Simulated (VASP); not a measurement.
# KF (Carobbiite) (Fm-3m) in VASP: further runs

One crystal, KF (Carobbiite), is run at these levels: PBEsol; tasks: phonons.

Program: VASP 6.6.1. These are calculated values, not measurements. Logs are shortened: lines on timing, memory, paths and dates and some standing lists are left out, and cuts for length are marked.

### Step 1. Starting point

The structure is cubic, space group Fm-3m (No. 225). The conventional cell has a = 5.310 Å, b = 5.310 Å, c = 5.310 Å, α = 90.00°, β = 90.00°, γ = 90.00°. K (site symmetry m-3m) has 6 F at 2.65 Å as nearest neighbours. Around F (site symmetry m-3m) lie 6 K at 2.65 Å.

### Step 2. Phonons, PBEsol

POSCAR reads:

```
KF
1.0
    0.0000000000      2.6549699311      2.6549699311
    2.6549699311      0.0000000000      2.6549699311
    2.6549699311      2.6549699311      0.0000000000
  K               F
     1     1
Direct
     0.0000000000000000    0.0000000000000000    0.0000000000000000
     0.5000000000000000    0.5000000000000000    0.5000000000000000
```

INCAR.step1 reads:

```
PREC     = Accurate       # precision mode
ENCUT    = 600            # plane-wave cutoff, eV
EDIFF    = 1E-8           # SCF threshold, eV
ISMEAR   = 0              # smearing method
SIGMA    = 0.03           # smearing width, eV
LREAL    = False          # projectors in reciprocal space
LASPH    = True           # aspherical terms in the spheres
NELM     = 80             # most SCF steps
ALGO     = Fast           # electronic algorithm
ISIF     = 3              # what is computed and relaxed
LWAVE    = False          # write WAVECAR
LCHARG   = False          # write CHGCAR
GGA      = PS             # functional
IBRION   = 2              # ionic algorithm
NSW      = 40             # ionic steps
EDIFFG   = -0.002         # ionic threshold
```

INCAR.step2 reads:

```
PREC     = Accurate       # precision mode
ENCUT    = 600            # plane-wave cutoff, eV
EDIFF    = 1E-8           # SCF threshold, eV
ISMEAR   = 0              # smearing method
SIGMA    = 0.03           # smearing width, eV
LREAL    = False          # projectors in reciprocal space
LASPH    = True           # aspherical terms in the spheres
NELM     = 80             # most SCF steps
ALGO     = Fast           # electronic algorithm
ISIF     = 2              # what is computed and relaxed
LWAVE    = False          # write WAVECAR
LCHARG   = False          # write CHGCAR
GGA      = PS             # functional
IBRION   = 6              # ionic algorithm
NFREE    = 2            
POTIM    = 0.015          # step
NSW      = 1              # ionic steps
```

KPOINTS reads:

```
Automatic mesh
0
Gamma
  10 10 10
```

Potentials or basis: VASP PAW PBE potentials, release 64 (K_sv, F).

Started as:

```console
> cat potpaw_PBE.64/K_sv/POTCAR potpaw_PBE.64/F/POTCAR > POTCAR
> cp INCAR.step1 INCAR
> mpirun -np 1 vasp_std > vasp.out
> cp CONTCAR POSCAR
> cp INCAR.step2 INCAR
> mpirun -np 1 vasp_std > vasp.out
```

OUTCAR:

```text
PREC = Accurate
   ENCUT = 600
   EDIFF = 1E-8
   ISMEAR = 0
   LREAL = False
   LASPH = True
   NELM = 80
   ISIF = 2
   GGA = PS
   IBRION = 6
   NFREE = 2
   POTIM = 0.015
   NSW = 1

 ion  position               nearest neighbor table
   1  0.000  0.000  0.000-   2 2.65   2 2.65   2 2.65   2 2.65   2 2.65   2 2.65
   2  0.500  0.500  0.500-   1 2.65   1 2.65   1 2.65   1 2.65   1 2.65   1 2.65

  LATTYP: Found a face centered cubic cell.
 ALAT       =     5.3092722150

  Lattice vectors:

 A1 = (   0.0000000000,   2.6546361075,   2.6546361075)
 A2 = (   2.6546361075,   0.0000000000,   2.6546361075)
 A3 = (   2.6546361075,   2.6546361075,   0.0000000000)

Analysis of symmetry for initial positions (statically):
=====================================================================
 Subroutine PRICEL returns:
 Original cell was already a primitive cell.

 Routine SETGRP: Setting up the symmetry group for a
 face centered cubic supercell.

 Subroutine GETGRP returns: Found 48 space group operations
 (whereof 48 operations were pure point group operations)
 out of a pool of 48 trial point group operations.

The static configuration has the point symmetry O_h .

Analysis of symmetry for dynamics (positions and initial velocities):
=====================================================================
 Subroutine PRICEL returns:
 Original cell was already a primitive cell.

 Routine SETGRP: Setting up the symmetry group for a
 face centered cubic supercell.

 Subroutine GETGRP returns: Found 48 space group operations
 (whereof 48 operations were pure point group operations)
 out of a pool of 48 trial point group operations.

The dynamic configuration has the point symmetry O_h .

 Subroutine INISYM returns: Found 48 space group operations
 (whereof 48 operations are pure point group operations),
 and found     1 'primitive' translations

----------------------------------------------------------------------------------------

                                     Primitive cell

  volume of cell :      37.4149

  direct lattice vectors                    reciprocal lattice vectors
     0.000000000  2.654636107  2.654636107    -0.188349732  0.188349732  0.188349732
     2.654636107  0.000000000  2.654636107     0.188349732 -0.188349732  0.188349732
     2.654636107  2.654636107  0.000000000     0.188349732  0.188349732 -0.188349732

  length of vectors
     3.754222386  3.754222386  3.754222386     0.326231306  0.326231306  0.326231306

  position of ions in fractional coordinates (direct lattice)
     0.000000000  0.000000000  0.000000000
     0.500000000  0.500000000  0.500000000

  ion indices of the primitive-cell ions
   primitive index   ion index
                 1           1
                 2           2

----------------------------------------------------------------------------------------

 KPOINTS: Automatic mesh

Automatic generation of k-mesh.
 Grid dimensions read from file:
 generate k-points for:   10   10   10

 Generating k-lattice:

  Cartesian coordinates                     Fractional coordinates (reciprocal lattice)
    -0.018834973  0.018834973  0.018834973     0.100000000  0.000000000  0.000000000
     0.018834973 -0.018834973  0.018834973     0.000000000  0.100000000  0.000000000
     0.018834973  0.018834973 -0.018834973     0.000000000  0.000000000  0.100000000

  Length of vectors
     0.032623131  0.032623131  0.032623131

  Shift w.r.t. Gamma in fractional coordinates (k-lattice)
[... 64 lines left out ...]
   NUPDOWN=      -1.0000    fix difference up-down
   EMIN   =  10.00;   EMAX   =-10.00  energy-range for DOS
   EFERMI =   0.00;   METHOD = LEGACY
   ISMEAR =     0;   SIGMA  =   0.03  broadening in eV -4-tet -1-fermi 0-gaus
   EFERMI_NEDOS =   21; number of points for ismear=-14 and -15
   IALGO  =     68    algorithm
   IMIX   =      4    mixing-type and parameters
     AMIX     =   0.40;   BMIX     =  1.00
     AMIX_MAG =   1.60;   BMIX_MAG =  1.00
  volume/ion in A,a.u.               =      18.71       126.24
  Fermi-wavevector in a.u.,A,eV,Ry     =   1.233388  2.330766 20.697818  1.521247
  Thomas-Fermi vector in A             =   2.368121
   LORBIT       =      0    0 simple, 1 ext, 2 COOP (PROOUT), +10 PAW based schemes
   GGA     = PS    functional components
   LHFCALC =     F    Hartree Fock is set to
   AEXX    =    0.0000 exact exchange contribution
   IVDW    =     0    specifies the selected vdW correction
   LEPSILON=     F    determine dielectric tensor
   LRPA    =     F    only Hartree local field effects (RPA)
 finite differences with symmetry
 non-spin polarized calculation
 RMM-DIIS sequential band-by-band and
 Gauss-broadening in eV      SIGMA  =   0.03
  energy-cutoff  :      600.00
  volume of cell :       37.41
 maximum number of plane-waves:      1267
 NGX is ok and might be reduce to    30
   NGX = 15   NGY = 15   NGZ = 15

--------------------------------------- Ionic step        1  -------------------------------------------

 number of electron      16.0000003 magnetization

 Free energy of the ion-electron system (eV)
  ---------------------------------------------------
  ext. energy  EPLUGINS =         0.00000000
  ---------------------------------------------------
  free energy    TOTEN  =        -8.52169619 eV

  energy without entropy =       -8.52169619  energy(sigma->0) =       -8.52169619

------------------------ aborting loop because EDIFF is reached ----------------------------------------

  FORCE on cell =-STRESS in cart. coord.  units (eV):
  Direction    XX          YY          ZZ          XY          YZ          ZX
  --------------------------------------------------------------------------------------
  -------------------------------------------------------------------------------------
  Total       -0.0025463     -0.0025463     -0.0025463      0.0000000      0.0000000     -0.0000000
  in kB       -0.1090369     -0.1090369     -0.1090369      0.0000000      0.0000000     -0.0000000
  external PRESSURE =      -0.1090369 kB  Pullay stress =       0.0000000 kB
[... 131 lines left out ...]
--------------------------------------- Ionic step        5  -------------------------------------------

 number of electron      16.0000001 magnetization

 Free energy of the ion-electron system (eV)
  ---------------------------------------------------
  ext. energy  EPLUGINS =         0.00000000
  ---------------------------------------------------
  free energy    TOTEN  =        -8.52151924 eV

  energy without entropy =       -8.52151924  energy(sigma->0) =       -8.52151924

 E-fermi :  -2.6890     XC(G=0):  -8.7026

 val. band max:       -2.8587821921   @ k =   0.0000   0.0000   0.0000
 cond. band min:       3.2695942065   @ k =   0.0000   0.0000   0.0000
 fundamental gap:      6.1283763987
 Fermi energy:        -2.6889854394

 k-point     1 :       0.0000    0.0000    0.0000
  band No.  band energies     occupation
      1     -28.7681      2.00000
      2     -21.3985      2.00000
      3     -12.0650      2.00000
      4     -12.0650      2.00000
      5     -12.0650      2.00000
      6      -2.8589      2.00000
      7      -2.8589      2.00000
      8      -2.8588      2.00000
      9       3.2696      0.00000
     10       7.8288      0.00000
     11       7.8291      0.00000
     12       7.8291      0.00000
[... 331 lines left out ...]
 k-point    24 :       0.4000    0.3000    0.0000
  band No.  band energies     occupation
      1     -28.6604      2.00000
      2     -21.4406      2.00000
      3     -12.4571      2.00000
      4     -12.2510      2.00000
      5     -12.2382      2.00000
      6      -3.2824      2.00000
      7      -2.9667      2.00000
      8      -2.9436      2.00000
      9       5.7554      0.00000
     10       6.4092      0.00000
     11       9.2747      0.00000
     12      10.2191      0.00000

 [... further k-points ...]

------------------------ aborting loop because EDIFF is reached ----------------------------------------

  FORCE on cell =-STRESS in cart. coord.  units (eV):
  Direction    XX          YY          ZZ          XY          YZ          ZX
  --------------------------------------------------------------------------------------
  -------------------------------------------------------------------------------------
  Total       -0.0039090     -0.0068765     -0.0068765     -0.0000000      0.0000000     -0.0000000
  in kB       -0.1673896     -0.2944630     -0.2944630     -0.0000000      0.0000000     -0.0000000
  external PRESSURE =      -0.2521052 kB  Pullay stress =       0.0000000 kB
[... 17 lines left out ...]
  FREE ENERGIE OF THE ION-ELECTRON SYSTEM (eV)
  ---------------------------------------------------
  free  energy   TOTEN  =        -8.5215192439 eV

  energy  without entropy=       -8.5215192439  energy(sigma->0) =       -8.52151924

 INTERNAL STRAIN TENSORS FROM DISPLACED ATOMS
 ============================================

 INTERNAL STRAIN TENSOR FOR ION    1 for displacements in x,y,z  (eV/Angst):
          X           Y           Z          XY          YZ          ZX
  --------------------------------------------------------------------------------
  x     0.00000     0.00000     0.00000     0.00000     0.00000     0.00000
  y     0.00000     0.00000     0.00000     0.00000     0.00000     0.00000
  z     0.00000     0.00000     0.00000     0.00000     0.00000     0.00000

 INTERNAL STRAIN TENSOR FOR ION    2 for displacements in x,y,z  (eV/Angst):
          X           Y           Z          XY          YZ          ZX
  --------------------------------------------------------------------------------
  x     0.00000     0.00000     0.00000     0.00000     0.00000     0.00000
  y     0.00000     0.00000     0.00000     0.00000     0.00000     0.00000
  z     0.00000     0.00000     0.00000     0.00000     0.00000     0.00000

 Eigenvectors and eigenvalues of the dynamical matrix
 ----------------------------------------------------

   1 f  =    5.478047 THz    34.419583 2PiTHz  182.727972 cm-1    22.655371 meV
             X         Y         Z           dx          dy          dz
      0.000000  0.000000  0.000000    -0.569699   -0.000000   -0.000000
      2.654636  2.654636  2.654636     0.821853    0.000000    0.000000
[... 21 lines left out ...]
   6 f/i=    0.014336 THz     0.090078 2PiTHz    0.478207 cm-1     0.059290 meV
             X         Y         Z           dx          dy          dz
      0.000000  0.000000  0.000000     0.000000    0.000000    0.821853
      2.654636  2.654636  2.654636     0.000000    0.000000    0.569699

 ELASTIC MODULI CONTR FROM IONIC RELAXATION (kBar)
 Direction    XX          YY          ZZ          XY          YZ          ZX
 --------------------------------------------------------------------------------
 XX           0.0000      0.0000      0.0000      0.0000      0.0000      0.0000
 YY           0.0000      0.0000      0.0000      0.0000      0.0000      0.0000
 ZZ           0.0000      0.0000      0.0000      0.0000      0.0000      0.0000
 XY           0.0000      0.0000      0.0000      0.0000      0.0000      0.0000
 YZ           0.0000      0.0000      0.0000      0.0000      0.0000      0.0000
 ZX           0.0000      0.0000      0.0000      0.0000      0.0000      0.0000
 --------------------------------------------------------------------------------
```

Run time: 15 min. Hardware: 1 thread of AMD EPYC 7R43 (Zen 3), shared host; peak memory 0.21 GiB.

What came out:

```yaml
Highest_phonon_frequency_at_Γ_LO-TO_splitting_left_out: 183 cm⁻¹
```

Phonon frequencies in cm⁻¹ (negative: imaginary):
| q point | frequencies |
| --- | --- |
| (0.000, 0.000, 0.000) | 0 0 0 183 183 183 |

Caveat: the PAW data sets were made with another functional, which shifts forces and pressure a little.

### Step 3. Phonons, PBEsol, target pressure -1.5 GPa, at which the enthalpy is minimised

POSCAR is that of step 2.

Edit INCAR.step1 of step 2 so:

```diff
@@ -13,2 +13,3 @@
 GGA      = PS             # functional
+PSTRESS  = -15.0        
 IBRION   = 2              # ionic algorithm
```

Edit INCAR.step2 of step 2 so:

```diff
@@ -13,2 +13,3 @@
 GGA      = PS             # functional
+PSTRESS  = -15.0        
 IBRION   = 6              # ionic algorithm
```

KPOINTS is that of step 2.

Potentials or basis: VASP PAW PBE potentials, release 64 (K_sv, F).

Started as:

```console
> cat potpaw_PBE.64/K_sv/POTCAR potpaw_PBE.64/F/POTCAR > POTCAR
> cp INCAR.step1 INCAR
> mpirun -np 1 vasp_std > vasp.out
> cp CONTCAR POSCAR
> cp INCAR.step2 INCAR
> mpirun -np 1 vasp_std > vasp.out
```

OUTCAR:

```text
PREC = Accurate
   ENCUT = 600
   EDIFF = 1E-8
   ISMEAR = 0
   LREAL = False
   LASPH = True
   NELM = 80
   ISIF = 2
   GGA = PS
   PSTRESS = -15.0
   IBRION = 6
   NFREE = 2
   POTIM = 0.015
   NSW = 1

 ion  position               nearest neighbor table
   1  0.000  0.000  0.000-   2 2.70   2 2.70   2 2.70   2 2.70   2 2.70   2 2.70
   2  0.500  0.500  0.500-   1 2.70   1 2.70   1 2.70   1 2.70   1 2.70   1 2.70

  LATTYP: Found a face centered cubic cell.
 ALAT       =     5.4009733304

  Lattice vectors:

 A1 = (   0.0000000000,   2.7004866652,   2.7004866652)
 A2 = (   2.7004866652,   0.0000000000,   2.7004866652)
 A3 = (   2.7004866652,   2.7004866652,   0.0000000000)

Analysis of symmetry for initial positions (statically):
=====================================================================
 Subroutine PRICEL returns:
 Original cell was already a primitive cell.

[... 709 lines left out ...]
  -------------------------------------------------------------------------------------
  Total       -0.3758743     -0.3785449     -0.3785449      0.0000000      0.0000000      0.0000000
  in kB      -15.2896356    -15.3982693    -15.3982693      0.0000000      0.0000000      0.0000000
  external PRESSURE =      -0.3620581 kB  Pullay stress =     -15.0000000 kB
[... 21 lines left out ...]
  energy  without entropy=       -8.5142200654  energy(sigma->0) =       -8.51422007

  enthalpy is  TOTEN    =        -8.8829741025 eV   P V=       -0.3687540371

 INTERNAL STRAIN TENSORS FROM DISPLACED ATOMS
 ============================================

 INTERNAL STRAIN TENSOR FOR ION    1 for displacements in x,y,z  (eV/Angst):
          X           Y           Z          XY          YZ          ZX
  --------------------------------------------------------------------------------
  x     0.00000     0.00000     0.00000     0.00000     0.00000     0.00000
  y     0.00000     0.00000     0.00000     0.00000     0.00000     0.00000
  z     0.00000     0.00000     0.00000     0.00000     0.00000     0.00000

 INTERNAL STRAIN TENSOR FOR ION    2 for displacements in x,y,z  (eV/Angst):
          X           Y           Z          XY          YZ          ZX
  --------------------------------------------------------------------------------
  x     0.00000     0.00000     0.00000     0.00000     0.00000     0.00000
  y     0.00000     0.00000     0.00000     0.00000     0.00000     0.00000
  z     0.00000     0.00000     0.00000     0.00000     0.00000     0.00000

 Eigenvectors and eigenvalues of the dynamical matrix
 ----------------------------------------------------

   1 f  =    4.715111 THz    29.625919 2PiTHz  157.279188 cm-1    19.500125 meV
             X         Y         Z           dx          dy          dz
      0.000000  0.000000  0.000000    -0.571488    0.000000    0.000000
      2.700487  2.700487  2.700487     0.820611    0.000000    0.000000
[... 21 lines left out ...]
   6 f/i=    0.002072 THz     0.013017 2PiTHz    0.069106 cm-1     0.008568 meV
             X         Y         Z           dx          dy          dz
      0.000000  0.000000  0.000000     0.000000    0.000000    0.820611
      2.700487  2.700487  2.700487     0.000000    0.000000    0.571488

 ELASTIC MODULI CONTR FROM IONIC RELAXATION (kBar)
 Direction    XX          YY          ZZ          XY          YZ          ZX
 --------------------------------------------------------------------------------
 XX           0.0000      0.0000      0.0000      0.0000      0.0000      0.0000
 YY           0.0000      0.0000      0.0000      0.0000      0.0000      0.0000
 ZZ           0.0000      0.0000      0.0000      0.0000      0.0000      0.0000
 XY           0.0000      0.0000      0.0000      0.0000      0.0000      0.0000
 YZ           0.0000      0.0000      0.0000      0.0000      0.0000      0.0000
 ZX           0.0000      0.0000      0.0000      0.0000      0.0000      0.0000
 --------------------------------------------------------------------------------
```

OUTCAR.step1:

```text
PREC = Accurate
   ENCUT = 600
   EDIFF = 1E-8
   ISMEAR = 0
   LREAL = False
   LASPH = True
   NELM = 80
[... 696 lines left out ...]
  --------------------------------------------------------------------------------------
  -------------------------------------------------------------------------------------
  Total       -0.3705207     -0.3705207     -0.3705207     -0.0000000     -0.0000000      0.0000000
  in kB      -15.0718649    -15.0718649    -15.0718649     -0.0000000     -0.0000000      0.0000000
  external PRESSURE =      -0.0718649 kB  Pullay stress =     -15.0000000 kB
[... 21 lines left out ...]
  energy  without entropy=       -8.5118598665  energy(sigma->0) =       -8.51185987

  enthalpy is  TOTEN    =        -8.8806139036 eV   P V=       -0.3687540371

 reached required accuracy - stopping structural energy minimisation
```

Run time: 16 min. Hardware: 1 thread of AMD EPYC 7R43 (Zen 3), shared host; peak memory 0.23 GiB.

What came out:

```
Relaxed volume                                          : 19.69 Å³/atom
Relaxed cell                                            : a = 3.819 Å, b = 3.819 Å, c = 3.819 Å, α = 60.00°, β = 60.00°, γ = 60.00°
Space group after relaxing (to 0.05 Å)                  : Fm-3m (No. 225)
Highest phonon frequency at Γ, LO-TO splitting left out : 157 cm⁻¹
```

Step by step:
```csv
step,energy change (eV),largest force (eV/Å),pressure (GPa),volume (Å³)
1,0.0000,0.0000,-0.02,37.43
2,0.0025,0.0000,-0.80,38.37
3,0.0108,0.0000,-1.57,39.49
4,0.0098,0.0000,-1.51,39.39
```

Final structure:
```
K F
1.0
     0.00000    2.70049    2.70049
     2.70049    0.00000    2.70049
     2.70049    2.70049    0.00000
K F
1 1
Direct
  0.00000 0.00000 0.00000
  0.50000 0.50000 0.50000
```

Phonon frequencies in cm⁻¹ (negative: imaginary):
```csv
q point,frequencies
"(0.000, 0.000, 0.000)",0 0 0 157 157 157
```

Caveat: the PAW data sets were made with another functional, which shifts forces and pressure a little.

[end of part 1 of 2]
